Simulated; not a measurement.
# K2Te with Pb replacing K — gradients around a point defect

Defect: Pb replacing K, cell charge +1, 24 atoms; a supercell of K2Te (antifluorite type, Fm-3m) built from a Materials Project structure (computed, not necessarily an observed phase), with the ions relaxed around the defect (PBE).

Space group F-43m (No. 216); a = 16.3648 Å.

```csv
site,Wyckoff,site symmetry,x,y,z
Pb,4d,-43m,0.7500,0.7500,0.7500
K2,24f,2.mm,0.0000,0.7548,0.0000
K8,4c,-43m,0.2500,0.2500,0.2500
K9,4a,-43m,0.5000,0.0000,0.5000
K10,24g,2.mm,0.7500,0.0042,0.7500
K16,4b,-43m,0.0000,0.5000,0.0000
Te17,16e,.3m,0.3748,0.1252,0.3748
Te20,16e,.3m,0.8672,0.8672,0.6328
```

One atom of each set is listed; the run and its k-mesh use a cell of 24 atoms with edges of 11.57, 11.57, 11.57 Å.

Computed with an electronic-structure code: DFT, PBE, plane waves and PAW, scalar-relativistic, 420 eV cutoff, Γ-centred 2×2×2 k-points, Fermi–Dirac smearing 0.01 eV, cell charge +1.

C_Q = eQV_zz/h, which is 24.18 MHz for Q = 1 b and V_zz = 10²¹ V/m²; η = (V_xx − V_yy)/V_zz.

Moments used: Q(39K) = 60.30 mb. A dash for C_Q marks nuclei without such a moment.

(1) What gradients do the nuclei at and around the defect feel?

Results:

(1) The run is not spin-polarised.

```csv
site,atoms alike,distance (Å),V_zz (10²¹ V/m²),η,C_Q (MHz)
Pb,1,0.00,0.00,–,–
Te20,4,3.32,22.9,0.00,–
K10,6,4.16,0.65,0.00,0.947
K2,6,5.79,-0.74,0.24,-1.08
Te17,4,6.79,-0.26,0.00,–
K16,1,7.09,0.00,–,0
K9,1,7.09,0.00,–,0
K8,1,8.18,0.00,–,0
```

In the pure host every site is cubic and has no gradient, so all of these come from the defect and its images.

The impurity has 4 Te at 3.32 Å.

The defect repeats with the cell of 24 atoms, so it feels its images. K2, Te17, K16, K9 and K8 lie about as near to a second image as to the first, so V_zz and η there (zeros too) aren't those beside a lone defect. The relaxation keeps the site symmetry -43m of the start, so the impurity can't leave its site; a start off the site could end lower. A uniform background compensates the cell's charge. Without spin–orbit coupling the gradients at and beside Pb and Te can be off by some per cent, at some sites by more.

The run behind this (24 atoms in its input) took 78 s (wall time) on one thread of Intel Xeon Platinum 8488C (Sapphire Rapids). Command: `dft run input.yaml --threads 1 --pin off --max-ram 3072MiB --backend cpu --events-out ev --progress --plain --runs-dir out`. The machine was shared with other jobs. The program was a development build.
